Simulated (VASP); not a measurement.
# Mg2Ge (Fm-3m) in VASP: a series of runs

Mg2Ge is run at these levels: PBEsol+D3(BJ); tasks: single point, relaxation of cell and atoms.

Everything below comes from runs of VASP 6.6.1. Logs are shortened: lines on timing, memory, paths and dates and some standing lists are left out, and cuts for length are marked.

## Step 1: The cell of the first run

Symmetry: Fm-3m, No. 225, cubic system. The conventional cell has a = 6.279 Å, b = 6.279 Å, c = 6.279 Å, α = 90.00°, β = 90.00°, γ = 90.00°. Mg (site symmetry -43m) has 4 Ge at 2.72 Å and 6 Mg at 3.14 Å within 3.6 Å. Within 3.6 Å of Ge (site symmetry m-3m) lie 8 Mg at 2.72 Å.

## Step 2: Single point, PBEsol+D3(BJ)

INCAR

```
SYSTEM = Mg2Ge
PREC = Accurate
ENCUT = 600
EDIFF = 1E-6
ISMEAR = 0
SIGMA = 0.01
LREAL = .FALSE.
LASPH = .TRUE.
NELM = 120
ALGO = Normal
ISIF = 2
LWAVE = .FALSE.
LCHARG = .TRUE.
GGA = PS
IVDW = 12
LELF = .TRUE.
LVHAR = .TRUE.
NBANDS = 16
GGA_COMPAT = .FALSE.
```

KPOINTS

```
Automatic mesh
0
G
  8 8 8
  0 0 0
```

POSCAR

```
Mg2Ge
1.0
    0.0000000000      3.1393953744      3.1393953744
    3.1393953744      0.0000000000      3.1393953744
    3.1393953744      3.1393953744      0.0000000000
Mg Ge
2 1
Direct
    0.2500000000      0.2500000000      0.2500000000
    0.7500000000      0.7500000000      0.7500000000
    0.0000000000      0.0000000000      0.0000000000
```

Potentials or basis: VASP PAW PBE potentials, release 64 (Mg, Ge_d).

Started as:

```console
cat potpaw_PBE.64/Mg/POTCAR potpaw_PBE.64/Ge_d/POTCAR > POTCAR
mpirun -np 1 vasp_std > vasp.out
```

OUTCAR:

```text
SYSTEM = Mg2Ge
   PREC = Accurate
   ENCUT = 600
   EDIFF = 1E-6
   ISMEAR = 0
   LREAL = .FALSE.
   LASPH = .TRUE.
   NELM = 120
   ISIF = 2
   GGA = PS
   IVDW = 12
 IVDW          = 12

 ion  position               nearest neighbor table
   1  0.250  0.250  0.250-   3 2.72   3 2.72   3 2.72   3 2.72   2 3.14   2 3.14   2 3.14   2 3.14
                             2 3.14   2 3.14
   2  0.750  0.750  0.750-   3 2.72   3 2.72   3 2.72   3 2.72   1 3.14   1 3.14   1 3.14   1 3.14
                             1 3.14   1 3.14
   3  0.000  0.000  0.000-   2 2.72   1 2.72   2 2.72   1 2.72   2 2.72   2 2.72   1 2.72   1 2.72

  LATTYP: Found a face centered cubic cell.
 ALAT       =     6.2787907488

  Lattice vectors:

 A1 = (   0.0000000000,   3.1393953744,   3.1393953744)
 A2 = (   3.1393953744,   0.0000000000,   3.1393953744)
 A3 = (   3.1393953744,   3.1393953744,   0.0000000000)

Analysis of symmetry for initial positions (statically):
=====================================================================
 Subroutine PRICEL returns:
 Original cell was already a primitive cell.

 Routine SETGRP: Setting up the symmetry group for a
 face centered cubic supercell.

 Subroutine GETGRP returns: Found 48 space group operations
 (whereof 48 operations were pure point group operations)
 out of a pool of 48 trial point group operations.

The static configuration has the point symmetry O_h .

Analysis of symmetry for dynamics (positions and initial velocities):
=====================================================================
 Subroutine PRICEL returns:
 Original cell was already a primitive cell.

 Routine SETGRP: Setting up the symmetry group for a
 face centered cubic supercell.

 Subroutine GETGRP returns: Found 48 space group operations
 (whereof 48 operations were pure point group operations)
 out of a pool of 48 trial point group operations.

The dynamic configuration has the point symmetry O_h .

 Subroutine INISYM returns: Found 48 space group operations
 (whereof 48 operations are pure point group operations),
 and found     1 'primitive' translations

----------------------------------------------------------------------------------------

                                     Primitive cell

  volume of cell :      61.8825

  direct lattice vectors                    reciprocal lattice vectors
     0.000000000  3.139395374  3.139395374    -0.159266336  0.159266336  0.159266336
     3.139395374  0.000000000  3.139395374     0.159266336 -0.159266336  0.159266336
     3.139395374  3.139395374  0.000000000     0.159266336  0.159266336 -0.159266336

  length of vectors
[... 89 lines left out ...]
   NFREE  =      0    steps in history (QN), initial steepest desc. (CG)
   ISIF   =      2    stress and relaxation
   ISYM   =      2    0-nonsym 1-usesym 2-fastsym
   POTIM  = 0.5000    time-step for ionic-motion
   TEBEG  =    0.0;   TEEND  =   0.0 temperature during run
   PSTRESS=    0.0 pullay stress
   NELECT =      18.0000    total number of electrons
   NUPDOWN=      -1.0000    fix difference up-down
   EMIN   =  10.00;   EMAX   =-10.00  energy-range for DOS
   EFERMI =   0.00;   METHOD = LEGACY
   ISMEAR =     0;   SIGMA  =   0.01  broadening in eV -4-tet -1-fermi 0-gaus
   EFERMI_NEDOS =   21; number of points for ismear=-14 and -15
   IALGO  =     38    algorithm
   IMIX   =      4    mixing-type and parameters
     AMIX     =   0.40;   BMIX     =  1.00
     AMIX_MAG =   1.60;   BMIX_MAG =  1.00
  volume/ion in A,a.u.               =      20.63       139.20
  Fermi-wavevector in a.u.,A,eV,Ry     =   1.084700  2.049786 16.008263  1.176574
  Thomas-Fermi vector in A             =   2.220796
   LORBIT       =      0    0 simple, 1 ext, 2 COOP (PROOUT), +10 PAW based schemes
   GGA     = PS    functional components
   LHFCALC =     F    Hartree Fock is set to
   AEXX    =    0.0000 exact exchange contribution
   IVDW    =    12    specifies the selected vdW correction
   LEPSILON=     F    determine dielectric tensor
   LRPA    =     F    only Hartree local field effects (RPA)
 non-spin polarized calculation
 Gauss-broadening in eV      SIGMA  =   0.01
  energy-cutoff  :      600.00
  volume of cell :       61.88
 maximum number of plane-waves:      2120
   NGX = 17   NGY = 17   NGZ = 17

 number of electron      17.9999989 magnetization

 Free energy of the ion-electron system (eV)
  ---------------------------------------------------
  ext. energy  EPLUGINS =         0.00000000
  ---------------------------------------------------
  free energy    TOTEN  =        -9.22513041 eV

  energy without entropy =       -9.22512947  energy(sigma->0) =       -9.22512994

 E-fermi :   3.7658     XC(G=0):  -9.3719

 val. band max:        3.7451736412   @ k =   0.0000   0.0000   0.0000
 cond. band min:       3.7864401244   @ k =   0.5000   0.5000   0.0000
 fundamental gap:      0.0412664832
 Fermi energy:         3.7658067506

 k-point     1 :       0.0000    0.0000    0.0000
  band No.  band energies     occupation
      1     -19.8718      2.00000
      2     -19.8718      2.00000
      3     -19.8718      2.00000
      4     -19.8510      2.00000
      5     -19.8510      2.00000
      6      -6.2276      2.00000
[... 433 lines left out ...]
      3     -19.8698      2.00000
      4     -19.8510      2.00000
      5     -19.8505      2.00000
      6      -4.6734      2.00000
[... 8 lines left out ...]
     15      11.3629      0.00000
     16      12.7427      0.00000

 [... further k-points ...]

------------------------ aborting loop because EDIFF is reached ----------------------------------------

 Edisp (eV)   -0.88103

 E8    (eV) :    -0.5870

  FORCE on cell =-STRESS in cart. coord.  units (eV):
  Direction    XX          YY          ZZ          XY          YZ          ZX
  --------------------------------------------------------------------------------------
  -------------------------------------------------------------------------------------
  Total      -0.02681    -0.02681    -0.02681     0.00000     0.00000     0.00000
  in kB      -0.69421    -0.69421    -0.69421     0.00000     0.00000     0.00000
  external pressure =       -0.69 kB  Pullay stress =        0.00 kB

 VOLUME and BASIS-vectors are now :
 -----------------------------------------------------------------------------
  energy-cutoff  :      600.00
  volume of cell :       61.88
      direct lattice vectors                 reciprocal lattice vectors
     0.000000000  3.139395374  3.139395374    -0.159266336  0.159266336  0.159266336
     3.139395374  0.000000000  3.139395374     0.159266336 -0.159266336  0.159266336
     3.139395374  3.139395374  0.000000000     0.159266336  0.159266336 -0.159266336

 POSITION                                       TOTAL-FORCE (eV/Angst)
 -----------------------------------------------------------------------------------
      1.56970      1.56970      1.56970         0.000000     -0.000000      0.000000
      4.70909      4.70909      4.70909        -0.000000      0.000000     -0.000000
      0.00000      0.00000      0.00000        -0.000000     -0.000000      0.000000
 -----------------------------------------------------------------------------------
    total drift:                               -0.000000      0.000000     -0.000000

  FREE ENERGIE OF THE ION-ELECTRON SYSTEM (eV)
  ---------------------------------------------------
  free  energy   TOTEN  =       -10.1061629468 eV

  energy  without entropy=      -10.1061620106  energy(sigma->0) =      -10.10616248
```

OSZICAR:

```text
N       E                     dE             d eps       ncg     rms          rms(c)
DAV:   1     0.929040638332E+02    0.92904E+02   -0.93232E+03  1016   0.204E+03
DAV:   2     0.273773778777E+01   -0.90166E+02   -0.86575E+02  1032   0.474E+02
DAV:   3    -0.941409293715E+01   -0.12152E+02   -0.12120E+02  1160   0.952E+01
DAV:   4    -0.974957238517E+01   -0.33548E+00   -0.33544E+00  1080   0.160E+01
DAV:   5    -0.975657407855E+01   -0.70017E-02   -0.70016E-02  1240   0.260E+00    0.339E+00
DAV:   6    -0.932375054686E+01    0.43282E+00   -0.43764E-01  1112   0.318E+00    0.175E+00
DAV:   7    -0.922670115497E+01    0.97049E-01   -0.25691E-01  1136   0.324E+00    0.505E-01
DAV:   8    -0.922543377801E+01    0.12674E-02   -0.17964E-02  1192   0.191E+00    0.120E-01
DAV:   9    -0.922513632993E+01    0.29745E-03   -0.13848E-03  1216   0.638E-01    0.290E-02
DAV:  10    -0.922512749030E+01    0.88396E-05   -0.61992E-05  1104   0.597E-02    0.785E-03
DAV:  11    -0.922513067497E+01   -0.31847E-05   -0.10962E-05  1112   0.305E-02    0.478E-03
DAV:  12    -0.922513040589E+01    0.26908E-06   -0.20307E-06  1040   0.143E-02
   1 F= -.10106163E+02 E0= -.10106162E+02  d E =-.936175E-06
```

Run time: 73 s. Hardware: 1 thread of AMD EPYC 7R43 (Zen 3), shared host; peak memory 0.19 GiB.

What came out:

```yaml
Free_energy: -10.1062 eV
Pressure: -0.1 GPa
Band_gap_on_the_k_mesh: 0.04 eV (least direct gap 1.27 eV)
Dispersion_energy_per_atom: -0.294 eV
```

Levels at points of the mesh, in eV from the valence-band top:
```tsv
k point	band 6	band 7	band 8	band 9	band 10	band 11	band 12	band 13
(0.00, 0.00, 0.00)	-9.97	0.00	0.00	0.00	1.27	2.93	2.93	2.93
(0.50, 0.00, 0.00)	-8.65	-5.02	-0.75	-0.75	1.21	2.80	2.80	4.89
(0.50, 0.50, 0.00)	-8.16	-4.65	-2.08	-2.08	0.04	0.67	8.15	8.15
```

Caveat: the PAW data sets were made with another functional, which shifts forces and pressure a little.

## Step 3: Relaxation of cell and atoms, PBEsol+D3(BJ)

This run uses another cell than the first one, of 21.62 Å³/atom.

INCAR

```
SYSTEM = Mg2Ge
PREC = Accurate
ENCUT = 600
EDIFF = 1E-7
ISMEAR = 0
SIGMA = 0.01
LREAL = .False.
LASPH = .True.
NELM = 120
ALGO = Normal
ISIF = 3
LWAVE = .False.
LCHARG = .False.
GGA = PS
IVDW = 12
IBRION = 2
NSW = 80
EDIFFG = -0.005
GGA_COMPAT = .False.
NELMIN = 4
```

KPOINTS

```
Automatic mesh
0
Gamma
  8 8 8
  0 0 0
```

POSCAR

```
Mg2Ge
1.0
    0.0000000000      3.1890000000      3.1890000000
    3.1890000000      0.0000000000      3.1890000000
    3.1890000000      3.1890000000      0.0000000000
Mg Ge
2 1
Direct
    0.2500000000      0.2500000000      0.2500000000
    0.7500000000      0.7500000000      0.7500000000
    0.0000000000      0.0000000000      0.0000000000
```

Potentials or basis: VASP PAW PBE potentials, release 64 (Mg, Ge_d).

Started as:

```console
cat potpaw_PBE.64/Mg/POTCAR potpaw_PBE.64/Ge_d/POTCAR > POTCAR
mpirun -np 1 vasp_std > vasp.out
```

It took 2.2 min on 1 thread of AMD EPYC 7R43 (Zen 3), shared host; peak memory 0.2 GiB.

It converged, with:

* Free energy: -10.1064 eV
* Relaxed volume: 20.61 Å³/atom
* Relaxed cell: a = 4.438 Å, b = 4.438 Å, c = 4.438 Å, α = 60.00°, β = 60.00°, γ = 60.00°
* Space group after relaxing (to 0.1 Å): Fm-3m (No. 225)
* Energy gained by relaxing: 8.4 meV/atom
* Ionic steps: 3
* Pressure after relaxing: 0.0 GPa
* Band gap on the k mesh: 0.04 eV (least direct gap 1.27 eV)
* Dispersion energy per atom: -0.294 eV

Step by step:
```csv
step,energy change (eV),largest force (eV/Å),pressure (GPa),volume (Å³)
1,0.0000,0.0000,-2.55,64.86
2,-0.0253,0.0000,0.13,61.68
3,-0.0253,0.0000,0.00,61.82
```

Final structure:
```yaml
crystal:
  lattice:
    - [0.00000, 3.13826, 3.13826]
    - [3.13826, 0.00000, 3.13826]
    - [3.13826, 3.13826, 0.00000]
  atoms:
    - { symbol: Mg, position: [0.25000, 0.25000, 0.25000] }
    - { symbol: Mg, position: [0.75000, 0.75000, 0.75000] }
    - { symbol: Ge, position: [0.00000, 0.00000, 0.00000] }
```

Levels at points of the mesh, in eV from the valence-band top:
| k point | band 7 | band 8 | band 9 | band 10 | band 11 | band 12 |
| --- | --- | --- | --- | --- | --- | --- |
| (0.00, 0.00, 0.00) | 0.00 | 0.00 | 0.00 | 1.27 | 2.93 | 2.93 |
| (0.50, 0.00, 0.00) | -5.02 | -0.75 | -0.75 | 1.22 | 2.81 | 2.81 |
| (0.50, 0.50, 0.00) | -4.65 | -2.08 | -2.08 | 0.04 | 0.67 | 8.16 |

Caveat: the PAW data sets were made with another functional, which shifts forces and pressure a little.
